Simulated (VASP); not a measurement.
Write the native input for VASP 6.6.1 that does the following.

```yaml
Task: single point
Functional: PBE
Potentials_or_basis: VASP PAW PBE potentials, release 64 (Cd, Te)
Cutoff: 520 eV
k_mesh: 4 × 4 × 4
Occupations: gaussian, width 0.1 eV
Spin: no spin polarisation
Dipole_correction: no
Further_INCAR_settings: ALGO = Normal; EDIFF = 1e-07; NBANDS = 26
```

The structure of CdTe lies in POSCAR:

```
CdTe
1.0
    2.3605410000     -4.0361500000      0.0000000000
    2.3605410000      4.0361500000      0.0000000000
    0.0000000000      0.0000000000      7.6369030000
Cd Te
2 2
Direct
    0.8484730000      0.1515270000      0.9998270000
    0.1515270000      0.8484730000      0.4998270000
    0.1821900000      0.8178100000      0.8751730000
    0.8178100000      0.1821900000      0.3751730000
```

Measurements of this composition are mostly on another form, of space group No. 216.

The input as run:

INCAR

```
PREC = Accurate ; ENCUT = 520
EDIFF = 1E-7 ; ISMEAR = 0
SIGMA = 0.1 ; LREAL = F
LASPH = T ; NELM = 100
ALGO = Normal ; ISIF = 2
LWAVE = F ; LCHARG = T
GGA = PE ; LELF = T
LVHAR = T ; NBANDS = 26
```

KPOINTS

```
regular mesh
0
Gamma
  4 4 4
```

Potentials or basis: VASP PAW PBE potentials, release 64 (Cd, Te).

Run with:

```console
$ cat potpaw_PBE.64/Cd/POTCAR potpaw_PBE.64/Te/POTCAR > POTCAR
$ mpirun -np 1 vasp_std > vasp.out
```

It gave:

The pressure is 0.0 GPa, the largest force is 0.062 eV/Å and the band gap on the k mesh is 0.60 eV, direct.

Caveat: spin-orbit coupling is left out, which moves the levels of the heavy elements.

Wall time 57 s on 1 thread of Intel(R) Xeon(R) Platinum 8488C (Sapphire Rapids), with other jobs on the host, peak memory 0.29 GiB.
